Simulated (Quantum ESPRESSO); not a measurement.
# HgS (F-43m) in Quantum ESPRESSO: further runs

Runs on HgS. Level: PBE. Tasks: band structure.

Everything below comes from runs of Quantum ESPRESSO 7.5. Logs are shortened: lines on timing, memory, paths and dates and some standing lists are left out, and cuts for length are marked.

### Step 1. The crystal as given

It takes space group F-43m (No. 216, cubic). Conventional cell: a = 5.852 Å, b = 5.852 Å, c = 5.852 Å, α = 90.00°, β = 90.00°, γ = 90.00°. Around Hg (site symmetry -43m) lie 4 S at 2.53 Å. S (site symmetry -43m) is surrounded by 4 Hg at 2.53 Å.

Measurements of this composition are mostly on another form, of space group No. 152.

### Step 2. Band structure, PBE

Contents of pw.in:

```
&CONTROL
  calculation = 'scf'
  prefix = 'pwscf'
  outdir = './tmp'
  pseudo_dir = './pseudo'
  tprnfor = .true.
  tstress = .true.
  disk_io = 'low'
/
&SYSTEM
  ibrav = 0
  nat = 2
  ntyp = 2
  ecutwfc = 66
  nbnd = 20
  occupations = 'smearing'
  smearing = 'fd'
  degauss = 0.00367493
/
&ELECTRONS
  conv_thr = 4d-10
  electron_maxstep = 120
  mixing_beta = 0.5
/
ATOMIC_SPECIES
Hg   200.5920 Hg.upf
S     32.0600 S.upf
CELL_PARAMETERS bohr
   0.0000000000    5.5290551817    5.5290551817
   5.5290551817    0.0000000000    5.5290551817
   5.5290551817    5.5290551817    0.0000000000
ATOMIC_POSITIONS bohr
Hg     0.0000000000    0.0000000000    0.0000000000
S      8.2935827726    8.2935827726    8.2935827726
K_POINTS automatic
8 8 8 0 0 0
```

Contents of bands.in:

```
&CONTROL
  calculation = 'bands'
  prefix = 'pwscf'
  outdir = './tmp'
  pseudo_dir = './pseudo'
  disk_io = 'low'
  verbosity = 'high'
/
&SYSTEM
  ibrav = 0
  nat = 2
  ntyp = 2
  ecutwfc = 66
  nbnd = 20
  occupations = 'smearing'
  smearing = 'fd'
  degauss = 0.00367493
/
&ELECTRONS
  conv_thr = 1d-08
  electron_maxstep = 120
  mixing_beta = 0.5
  diago_full_acc = .true.
  startingwfc = 'random'
/
ATOMIC_SPECIES
Hg   200.5920 Hg.upf
S     32.0600 S.upf
CELL_PARAMETERS bohr
   0.0000000000    5.5290551817    5.5290551817
   5.5290551817    0.0000000000    5.5290551817
   5.5290551817    5.5290551817    0.0000000000
ATOMIC_POSITIONS bohr
Hg     0.0000000000    0.0000000000    0.0000000000
S      8.2935827726    8.2935827726    8.2935827726
K_POINTS crystal
60
 0.0000000000  0.0000000000  0.0000000000 1
 0.0625000000  0.0000000000  0.0625000000 1
 0.1250000000  0.0000000000  0.1250000000 1
 0.1875000000  0.0000000000  0.1875000000 1
 0.2500000000  0.0000000000  0.2500000000 1
 0.3125000000  0.0000000000  0.3125000000 1
 0.3750000000  0.0000000000  0.3750000000 1
 0.4375000000  0.0000000000  0.4375000000 1
 0.5000000000  0.0000000000  0.5000000000 1
 0.5000000000  0.0625000000  0.5625000000 1
 0.5000000000  0.1250000000  0.6250000000 1
 0.5000000000  0.1875000000  0.6875000000 1
 0.5000000000  0.2500000000  0.7500000000 1
 0.4375000000  0.3125000000  0.7500000000 1
 0.3750000000  0.3750000000  0.7500000000 1
 0.3375000000  0.3375000000  0.6750000000 1
 0.3000000000  0.3000000000  0.6000000000 1
 0.2625000000  0.2625000000  0.5250000000 1
 0.2250000000  0.2250000000  0.4500000000 1
 0.1875000000  0.1875000000  0.3750000000 1
 0.1500000000  0.1500000000  0.3000000000 1
 0.1125000000  0.1125000000  0.2250000000 1
 0.0750000000  0.0750000000  0.1500000000 1
 0.0375000000  0.0375000000  0.0750000000 1
 0.0000000000  0.0000000000  0.0000000000 1
 0.0625000000  0.0625000000  0.0625000000 1
 0.1250000000  0.1250000000  0.1250000000 1
 0.1875000000  0.1875000000  0.1875000000 1
 0.2500000000  0.2500000000  0.2500000000 1
 0.3125000000  0.3125000000  0.3125000000 1
 0.3750000000  0.3750000000  0.3750000000 1
 0.4375000000  0.4375000000  0.4375000000 1
 0.5000000000  0.5000000000  0.5000000000 1
 0.5250000000  0.4500000000  0.5250000000 1
 0.5500000000  0.4000000000  0.5500000000 1
 0.5750000000  0.3500000000  0.5750000000 1
 0.6000000000  0.3000000000  0.6000000000 1
 0.6250000000  0.2500000000  0.6250000000 1
 0.5833333333  0.2500000000  0.6666666667 1
 0.5416666667  0.2500000000  0.7083333333 1
 0.5000000000  0.2500000000  0.7500000000 1
 0.5000000000  0.2857142857  0.7142857143 1
 0.5000000000  0.3214285714  0.6785714286 1
 0.5000000000  0.3571428571  0.6428571429 1
 0.5000000000  0.3928571429  0.6071428571 1
 0.5000000000  0.4285714286  0.5714285714 1
 0.5000000000  0.4642857143  0.5357142857 1
 0.5000000000  0.5000000000  0.5000000000 1
 0.4821428571  0.4821428571  0.5357142857 1
 0.4642857143  0.4642857143  0.5714285714 1
 0.4464285714  0.4464285714  0.6071428571 1
 0.4285714286  0.4285714286  0.6428571429 1
 0.4107142857  0.4107142857  0.6785714286 1
 0.3928571429  0.3928571429  0.7142857143 1
 0.3750000000  0.3750000000  0.7500000000 1
 0.6250000000  0.2500000000  0.6250000000 1
 0.5937500000  0.1875000000  0.5937500000 1
 0.5625000000  0.1250000000  0.5625000000 1
 0.5312500000  0.0625000000  0.5312500000 1
 0.5000000000  0.0000000000  0.5000000000 1
```

Potentials or basis: PseudoDojo 0.4.1 SR PBE standard.

Launch:

```sh
$ OMP_NUM_THREADS=1 pw.x -in pw.in > pw.out
$ OMP_NUM_THREADS=1 pw.x -in bands.in > bands.out
```

pw.out:

```text
This program is part of the open-source Quantum ESPRESSO suite
     for quantum simulation of materials; please cite
[... 9 lines left out ...]
     --------------------
     sticks:   dense  smooth     PW     G-vecs:    dense   smooth      PW
     Sum        1111    1111    313                24357    24357    3839

     Using Slab Decomposition

     bravais-lattice index     =            0
     lattice parameter (alat)  =       7.8193  a.u.
     unit-cell volume          =     338.0514 (a.u.)^3
     number of atoms/cell      =            2
     number of atomic types    =            2
     number of electrons       =        26.00
     number of Kohn-Sham states=           20
     kinetic-energy cutoff     =      66.0000  Ry
     charge density cutoff     =     264.0000  Ry
     scf convergence threshold =      4.0E-10
     mixing beta               =       0.5000
     number of iterations used =            8  plain     mixing
     Exchange-correlation= PBE
                           (   1   4   3   4   0   0   0)

     celldm(1)=   7.819265  celldm(2)=   0.000000  celldm(3)=   0.000000
     celldm(4)=   0.000000  celldm(5)=   0.000000  celldm(6)=   0.000000

     crystal axes: (cart. coord. in units of alat)
               a(1) = (   0.000000   0.707107   0.707107 )
               a(2) = (   0.707107   0.000000   0.707107 )
               a(3) = (   0.707107   0.707107   0.000000 )

     reciprocal axes: (cart. coord. in units 2 pi/alat)
               b(1) = ( -0.707107  0.707107  0.707107 )
               b(2) = (  0.707107 -0.707107  0.707107 )
               b(3) = (  0.707107  0.707107 -0.707107 )

     PseudoPot. # 1 for Hg read from file:
     Hg.upf
     Pseudo is Norm-conserving + core correction, Zval = 20.0
     Generated using ONCVPSP code by D. R. Hamann
     Using radial grid of 1262 points,  7 beta functions with:
                l(1) =   0
                l(2) =   0
                l(3) =   1
                l(4) =   1
                l(5) =   2
                l(6) =   2
                l(7) =   3

     PseudoPot. # 2 for S  read from file:
     S.upf
     Pseudo is Norm-conserving + core correction, Zval =  6.0
     Generated using ONCVPSP code by D. R. Hamann
     Using radial grid of 1146 points,  6 beta functions with:
                l(1) =   0
                l(2) =   0
                l(3) =   1
                l(4) =   1
                l(5) =   2
                l(6) =   2

     atomic species   valence    mass     pseudopotential
     Hg               20.00   200.59200     Hg( 1.00)
     S                 6.00    32.06000     S ( 1.00)

     24 Sym. Ops. (no inversion) found

   Cartesian axes

     site n.     atom                  positions (alat units)
         1        Hg     tau(   1) = (   0.0000000   0.0000000   0.0000000  )
         2        S      tau(   2) = (   1.0606602   1.0606602   1.0606602  )

     number of k points=    29  Fermi-Dirac smearing, width (Ry)=  0.0037
                       cart. coord. in units 2pi/alat
        k(    1) = (   0.0000000   0.0000000   0.0000000), wk =   0.0039062
        k(    2) = (   0.0883883   0.0883883  -0.0883883), wk =   0.0312500
        k(    3) = (   0.1767767   0.1767767  -0.1767767), wk =   0.0312500
        k(    4) = (   0.2651650   0.2651650  -0.2651650), wk =   0.0312500
        k(    5) = (  -0.3535534  -0.3535534   0.3535534), wk =   0.0156250
        k(    6) = (   0.1767767   0.0000000   0.0000000), wk =   0.0234375
[... 21 lines left out ...]
        k(   28) = (  -0.7071068   0.1767767  -0.0000000), wk =   0.0468750
        k(   29) = (  -0.7071068   0.3535534   0.0000000), wk =   0.0234375

     Dense  grid:    24357 G-vectors     FFT dimensions: (  45,  45,  45)

     Initial potential from superposition of free atoms

     starting charge      25.9999, renormalised to      26.0000
     Starting wfcs are   14 randomized atomic wfcs +    6 random wfcs

     Self-consistent Calculation

     iteration #  1     ecut=    66.00 Ry     beta= 0.50
     Davidson diagonalization with overlap
     ethr =  1.00E-02,  avg # of iterations =  5.8

     Threshold (ethr) on eigenvalues was too large:
     Diagonalizing with lowered threshold

     Davidson diagonalization with overlap
     ethr =  4.07E-04,  avg # of iterations =  2.3

     total energy              =    -355.29904224 Ry
     estimated scf accuracy    <       0.10569331 Ry

     iteration #  2     ecut=    66.00 Ry     beta= 0.50
     Davidson diagonalization with overlap
     ethr =  4.07E-04,  avg # of iterations =  2.0
[... 36 lines left out ...]
     total energy              =    -355.33195594 Ry
     estimated scf accuracy    <          3.2E-09 Ry

     iteration #  8     ecut=    66.00 Ry     beta= 0.50
     Davidson diagonalization with overlap
     ethr =  1.22E-11,  avg # of iterations =  2.0

     End of self-consistent calculation

          k = 0.0000 0.0000 0.0000 (  3119 PWs)   bands (ev):

  -106.0866 -54.4283 -54.4283 -54.4283  -4.9432   1.2480   1.2480   1.2480
     2.1619   2.1619   7.8887   8.3402   8.3402   8.3402  14.3438  14.3438
    14.3438  18.3063  19.7955  19.7955

          k = 0.0884 0.0884-0.0884 (  3062 PWs)   bands (ev):

  -106.0866 -54.4284 -54.4283 -54.4283  -4.8669   1.2744   1.2851   1.2851
     2.1592   2.1592   6.8423   8.1885   8.1885   9.1345  13.9564  14.5495
    14.5495  19.2059  19.2059  19.2169
[... 13 lines left out ...]
          k =-0.3536-0.3536 0.3536 (  3040 PWs)   bands (ev):

  -106.0866 -54.4292 -54.4284 -54.4284  -4.3983   1.4540   1.4540   2.2328
     2.2328   2.5682   2.8233   7.3629   7.3629   9.9425  15.0859  15.0859
    15.2674  18.4980  20.2344  20.2344

          k = 0.1768 0.0000 0.0000 (  3047 PWs)   bands (ev):

  -106.0866 -54.4284 -54.4283 -54.4283  -4.8414   1.2387   1.3205   1.3205
     2.1298   2.1848   6.8020   7.9493   7.9493   9.5121  13.5102  14.7961
    14.7961  18.2432  19.7429  19.7665

          k = 0.2652 0.0884-0.0884 (  3055 PWs)   bands (ev):

  -106.0866 -54.4286 -54.4284 -54.4284  -4.6895   1.2886   1.4093   1.4255
     2.1160   2.2071   5.7730   7.5553   7.5962  10.1789  13.2394  15.0493
    15.2618  17.8017  19.5384  20.3780
[... 19 lines left out ...]
          k =-0.0884-0.2652 0.2652 (  3050 PWs)   bands (ev):

  -106.0866 -54.4288 -54.4285 -54.4284  -4.5601   1.4176   1.4267   1.5633
     2.1354   2.2285   4.8585   6.9341   7.7630  10.3933  14.0252  14.7716
    15.0937  18.4126  19.5914  20.0787

          k = 0.0000-0.1768 0.1768 (  3060 PWs)   bands (ev):

  -106.0866 -54.4286 -54.4284 -54.4283  -4.7527   1.3138   1.3286   1.3752
     2.1325   2.1876   6.0855   7.5249   8.1081   9.8120  13.6785  14.7359
    14.8544  18.4506  19.1398  20.2540

          k = 0.3536 0.0000 0.0000 (  3066 PWs)   bands (ev):

  -106.0866 -54.4287 -54.4285 -54.4285  -4.5886   1.2636   1.5182   1.5182
     2.0862   2.2408   5.5388   7.1057   7.1057  10.7860  12.4290  15.9347
    15.9347  16.7964  19.6956  22.0885

          k = 0.4419 0.0884-0.0884 (  3058 PWs)   bands (ev):

  -106.0866 -54.4289 -54.4285 -54.4285  -4.4311   1.3585   1.6225   1.6594
     2.1610   2.2671   4.6502   6.5969   6.7479  11.2338  12.5060  15.6799
    16.4108  17.6113  19.8525  22.1166
[... 7 lines left out ...]
          k =-0.0884-0.4419 0.4419 (  3073 PWs)   bands (ev):

  -106.0866 -54.4290 -54.4287 -54.4285  -4.2983   1.5026   1.6258   2.0857
     2.1942   2.5042   3.3915   5.7343   6.9326  11.4120  13.7494  15.5805
    15.9756  18.4858  19.4347  21.3472

          k = 0.0000-0.3536 0.3536 (  3054 PWs)   bands (ev):

  -106.0866 -54.4289 -54.4287 -54.4284  -4.4028   1.4921   1.5279   1.8387
     2.1376   2.2837   4.1964   5.9812   7.3800  11.1553  14.1763  14.5701
    15.5498  18.5616  20.1977  20.9860

          k = 0.5303-0.0000 0.0000 (  3058 PWs)   bands (ev):

  -106.0866 -54.4290 -54.4286 -54.4286  -4.3267   1.3478   1.7607   1.7607
     2.2333   2.2975   4.2782   6.3265   6.3265  11.4777  11.8806  16.5625
    17.4540  17.4540  19.6234  22.6308

          k =-0.0884-0.6187 0.6187 (  3065 PWs)   bands (ev):

  -106.0866 -54.4291 -54.4287 -54.4286  -4.2441   1.4232   1.8170   1.8458
     2.2952   2.5311   3.6371   5.8826   6.2033  11.6149  12.2121  16.4657
    17.5718  18.1731  20.1017  21.3507

          k = 0.0000-0.5303 0.5303 (  3080 PWs)   bands (ev):

  -106.0866 -54.4290 -54.4288 -54.4286  -4.2331   1.4981   1.7640   1.9610
     2.2403   2.8002   3.2341   5.4660   6.4534  11.6731  13.0527  16.4668
    16.8428  17.5064  19.9526  21.7078

          k =-0.7071 0.0000 0.0000 (  3026 PWs)   bands (ev):

  -106.0866 -54.4291 -54.4286 -54.4286  -4.2161   1.3807   1.8806   1.8806
     2.3213   2.5934   3.4800   6.0063   6.0063  11.5687  11.7751  16.8527
    18.5879  18.5879  19.5930  21.1490

          k = 0.3536 0.1768 0.0000 (  3056 PWs)   bands (ev):

  -106.0866 -54.4288 -54.4285 -54.4284  -4.5342   1.3658   1.4978   1.5692
     2.1215   2.2435   5.0233   6.6927   7.4090  10.8457  13.1542  14.9656
    15.8018  17.7914  19.8673  21.4412

          k =-0.2652-0.4419 0.6187 (  3058 PWs)   bands (ev):

  -106.0866 -54.4290 -54.4286 -54.4285  -4.3755   1.4841   1.5549   1.8541
     2.2065   2.3041   3.9781   6.1754   7.0492  11.2351  13.7581  14.6767
    16.2066  18.3628  20.4951  20.8404
[... 13 lines left out ...]
          k =-0.0884-0.4419 0.6187 (  3071 PWs)   bands (ev):

  -106.0866 -54.4290 -54.4288 -54.4286  -4.2446   1.5385   1.7045   1.9776
     2.1983   2.7160   3.3608   5.5996   6.3332  11.8656  13.3098  15.3476
    16.8581  18.1543  20.4398  21.0619

          k = 0.0000-0.3536 0.5303 (  3074 PWs)   bands (ev):

  -106.0866 -54.4290 -54.4288 -54.4285  -4.2718   1.5549   1.6376   2.0520
     2.1549   2.5431   3.5317   5.5402   6.6229  11.7920  13.7948  14.7449
    16.8695  18.0347  19.8154  21.6807

          k =-0.7071 0.1768-0.0000 (  3062 PWs)   bands (ev):

  -106.0866 -54.4291 -54.4287 -54.4286  -4.2169   1.4783   1.7997   1.9094
     2.2634   2.7693   3.3317   5.7618   6.0124  11.8498  12.4574  16.5390
    16.7966  18.7708  20.4578  21.0874

          k =-0.7071 0.3536 0.0000 (  3052 PWs)   bands (ev):

  -106.0866 -54.4289 -54.4288 -54.4286  -4.2178   1.5879   1.7386   2.0322
     2.1012   2.9393   3.1855   5.5187   6.0174  12.1583  13.6448  15.0967
    16.2187  18.9570  20.9683  21.1105

     the Fermi energy is     8.3977 ev

!    total energy              =    -355.33195594 Ry
     estimated scf accuracy    <          1.6E-10 Ry
     smearing contrib. (-TS)   =      -0.00004550 Ry
     internal energy E=F+TS    =    -355.33191044 Ry

     The total energy is F=E-TS. E is the sum of the following terms:
     one-electron contribution =    -201.49032490 Ry
     hartree contribution      =     105.91694018 Ry
     xc contribution           =     -61.58140277 Ry
     ewald contribution        =    -198.17712296 Ry

     convergence has been achieved in   8 iterations

     Forces acting on atoms (cartesian axes, Ry/au):

     atom    1 type  1   force =    -0.00000000   -0.00000000   -0.00000000
     atom    2 type  2   force =     0.00000000    0.00000000    0.00000000

     Total force =     0.000000     Total SCF correction =     0.000000

     Computing stress (Cartesian axis) and pressure

          total   stress  (Ry/bohr**3)                   (kbar)     P=       41.41
   0.00028149  -0.00000000   0.00000000           41.41       -0.00        0.00
  -0.00000000   0.00028149  -0.00000000           -0.00       41.41       -0.00
  -0.00000000  -0.00000000   0.00028149           -0.00       -0.00       41.41

=------------------------------------------------------------------------------=
   JOB DONE.
=------------------------------------------------------------------------------=
```

Wall time 80 s (1 thread of Arm Neoverse V2, shared host); peak memory 0.09 GiB.

Results:

```yaml
Free_energy: -4834.5375 eV
Pressure: 4.1 GPa
Band_gap_on_the_k_mesh: none (metal or under the smearing width)
```

Levels at the corners of the path, in eV from the Fermi level:
```
point  band 11  band 12  band 13  band 14  band 15  band 16
    Γ    -0.51    -0.06    -0.06    -0.06     5.95     5.95
    X    -4.92    -2.39    -2.39     3.17     3.38     8.46
    W    -5.21    -2.88    -2.38     3.76     5.25     6.70
    K    -5.16    -2.93    -1.94     3.28     4.66     8.07
    Γ    -0.51    -0.06    -0.06    -0.06     5.95     5.95
    L    -5.57    -1.03    -1.03     1.54     6.69     6.69
    U    -5.16    -2.93    -1.94     3.28     4.66     8.07
    W    -5.21    -2.88    -2.38     3.76     5.25     6.70
    L    -5.57    -1.03    -1.03     1.54     6.69     6.69
    K    -5.16    -2.93    -1.94     3.28     4.66     8.07
    U    -5.16    -2.93    -1.94     3.28     4.66     8.07
    X    -4.92    -2.39    -2.39     3.17     3.38     8.46
```

Caveat: spin-orbit coupling is left out, which moves the levels of the heavy elements.

### Step 3. Band structure, PBE, spin-orbit coupling, no magnetisation

pw.in: that of step 2 with these lines changed.

```diff
@@ -14,3 +14,3 @@
   ecutwfc = 66
-  nbnd = 20
+  nbnd = 40
   occupations = 'smearing'
@@ -18,2 +18,4 @@
   degauss = 0.00367493
+  noncolin = .true.
+  lspinorb = .true.
 /
```

Contents of pp_density.in:

```
&INPUTPP
  prefix = 'pwscf'
  outdir = './tmp'
  filplot = 'density.dat'
  plot_num = 0
/
&PLOT
  nfile = 1
  filepp(1) = 'density.dat'
  iflag = 3
  output_format = 6
  fileout = 'density.cube'
/
```

Contents of pp_potential.in:

```
&INPUTPP
  prefix = 'pwscf'
  outdir = './tmp'
  filplot = 'potential.dat'
  plot_num = 11
/
&PLOT
  nfile = 1
  filepp(1) = 'potential.dat'
  iflag = 3
  output_format = 6
  fileout = 'potential.cube'
/
```

bands.in: that of step 2 with these lines changed.

```diff
@@ -13,3 +13,3 @@
   ecutwfc = 66
-  nbnd = 20
+  nbnd = 40
   occupations = 'smearing'
@@ -17,2 +17,4 @@
   degauss = 0.00367493
+  noncolin = .true.
+  lspinorb = .true.
 /
```

Potentials or basis: PseudoDojo 0.4 FR PBE standard.

Launch:

```sh
$ OMP_NUM_THREADS=1 pw.x -in pw.in > pw.out
$ OMP_NUM_THREADS=1 pp.x -in pp_density.in > pp_density.out
$ OMP_NUM_THREADS=1 pp.x -in pp_potential.in > pp_potential.out
$ OMP_NUM_THREADS=1 pw.x -in bands.in > bands.out
```

It took 6.7 min on 1 thread of Arm Neoverse V2, shared host; peak memory 0.28 GiB.

Results (log left out):

```yaml
Free_energy: -4841.1202 eV
Pressure: 3.5 GPa
Band_gap_on_the_k_mesh: 0.11 eV, direct
Band_gap_along_the_path: 0.05 eV, indirect (least direct gap 0.11 eV)
```

Levels at the corners of the path, in eV from the valence-band top:
```csv
point,band 23,band 24,band 25,band 26,band 27,band 28,band 29,band 30
Γ,-0.06,-0.06,-0.06,-0.06,0.05,0.05,4.92,4.92
X,-2.46,-2.46,-2.31,-2.31,3.21,3.21,3.37,3.37
W,-3.04,-2.75,-2.50,-2.15,3.77,3.81,5.18,5.32
K,-3.08,-2.75,-1.97,-1.88,3.28,3.31,4.64,4.65
Γ,-0.06,-0.06,-0.06,-0.06,0.05,0.05,4.92,4.92
L,-1.04,-1.04,-1.00,-1.00,1.56,1.56,6.23,6.23
U,-3.08,-2.75,-1.97,-1.88,3.28,3.31,4.64,4.65
W,-3.04,-2.75,-2.50,-2.15,3.77,3.81,5.18,5.32
L,-1.04,-1.04,-1.00,-1.00,1.56,1.56,6.23,6.23
K,-3.08,-2.75,-1.97,-1.88,3.28,3.31,4.64,4.65
U,-3.08,-2.75,-1.97,-1.88,3.28,3.31,4.64,4.65
X,-2.46,-2.46,-2.31,-2.31,3.21,3.21,3.37,3.37
```

(Continued in part 2 of 2.)
